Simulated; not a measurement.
Runs of the program on TaN. Symmetry: P-6m2, No. 187, hexagonal system. Conventional cell: a = 2.938 Å, b = 2.938 Å, c = 2.883 Å, α = 90.00°, β = 90.00°, γ = 120.00°. Ta (site symmetry -6m2) has 6 N at 2.23 Å as nearest neighbours. N (site symmetry -6m2) is surrounded by 6 Ta at 2.23 Å.

| task | level | potentials or basis | spin | U | cell | k mesh | cutoff (eV) | smearing | start of the occupations | double counting | hubbard projectors | basis error allowed | other keys | gap on the mesh (eV) | pressure (GPa) | relaxed volume (Å³/atom) |
| --- | --- | --- | --- | --- | --- | --- | --- | --- | --- | --- | --- | --- | --- | --- | --- | --- |
| relaxation of cell and atoms | BLYP | all-electron LAPW, relativistic spinors | SOC, no magnetisation | - | relaxed | 8 × 8 × 7 | - | methfessel-paxton 0.001 eV | - | - | - | 0.002 eV/atom | scf.occupations.method = methfessel_paxton; … | - | 0.0 | (a) |
| band structure | RPBE+D4+U | all-electron LAPW, scalar-relativistic | off | Ta d U = 2 eV | as given | 10 × 10 × 9 | 350 | fermi-dirac 0.1 eV | auto | amf | atomic | 0.001 eV/atom | - | - | -0.2 | - |
| relaxation of cell and atoms | r2SCAN+D4+U | all-electron LAPW, scalar-relativistic | off | Ta d U = 1 eV | relaxed | 10 × 10 × 9 | - | fermi-dirac 0.1 eV | auto | fll | ortho-atomic | 0.002 eV/atom | - | none | 0.0 | 10.75 |
| relaxation of the atoms | PBEsol+D4+U | all-electron LAPW, non-relativistic | off | Ta d U = 1 eV | atoms relaxed from: atoms moved at random, drawn with an rms of 0.05 Å | 8 × 8 × 7 | - | gaussian 0.15 eV | auto | fll | ortho-atomic | 0.001 eV/atom | - | none | 8.8 | - |

**Question.** Estimate the missing entries.

**Answer.** (a) 11.29.

Caveats: U is the effective U less J, on atomic orbitals that reach past the spheres (some runs); U without spin polarisation on a metal has little footing (some runs); pairwise dispersion overbinds metals, which lowers pressure and volume (some runs); spin-orbit coupling is left out, which moves the levels of the heavy elements (some runs); the k mesh is thin for a metal, which can move the energy by tens of meV per atom (some runs); relativity is left out, which matters for the heavier elements (some runs).

A k mesh can miss the band edges, and rows without SOC leave out spin-orbit coupling on Ta.

A gap of «none» marks a metal or a gap under the smearing width.

The runs don't all hold the same shells in valence.

Runs at the PBE level aren't shown here.

Wall times with 2 atoms in the input: RPBE+D4+U band structure, 14 s; r2SCAN+D4+U cell relaxation, 47 s; BLYP cell relaxation with spin-orbit coupling, 3.8 min; PBEsol+D4+U relaxation, 4.9 min. They ran on one thread of AMD EPYC 9R45 (Zen 5) or Intel Xeon Platinum 8375C (Ice Lake). Launch command: `dft run input.yaml --threads 1 --pin off --max-ram 2560MiB --backend cpu --events-out ev --progress --plain --runs-dir out`. Each time covers all that its run computed. The hosts were shared, and the program was a development build.
